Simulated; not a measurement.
Mg2Ge: convergence with n extra bands

Crystal: Mg2Ge.

```
Ge Mg
1.0
     0.00000    3.18900    3.18900
     3.18900    0.00000    3.18900
     3.18900    3.18900    0.00000
Ge Mg
1 2
Direct
  0.00000 0.00000 0.00000
  0.75000 0.75000 0.75000
  0.25000 0.25000 0.25000
```

```yaml
Program: an electronic-structure code
Task: convergence study
Functional: PBE
Potentials_or_basis: built-in PAW
Cutoff: "420 eV (not typed: the program's choice for these potentials)"
k_mesh: 6 × 6 × 6
Occupations: gaussian, width 0.1 eV
Spin: no spin polarisation
```

These are the settings of the first run; the series varies n extra bands, with any setting tied to it.

Hardware: 2 threads of Arm Neoverse V2, on a shared host.

```
n extra bands  energy less the tightest run, at zero smearing (meV/atom)  SCF cycles  CPU time (s)  peak memory (GiB)
            1                                                       0.00           7           1.4                0.3
            2                                                       0.00           7           1.2                0.3
            4                                                       0.00           7           1.3                0.3
            8                                                       0.00           7           1.4                0.3
           16                                                       0.00           6           1.4               0.31
           32                                                       0.00           7           1.8               0.32
```

Against the tightest run, the energy stays within 1 meV/atom from 1 on. The tightest run that finished is the yardstick and may itself not be fully converged.
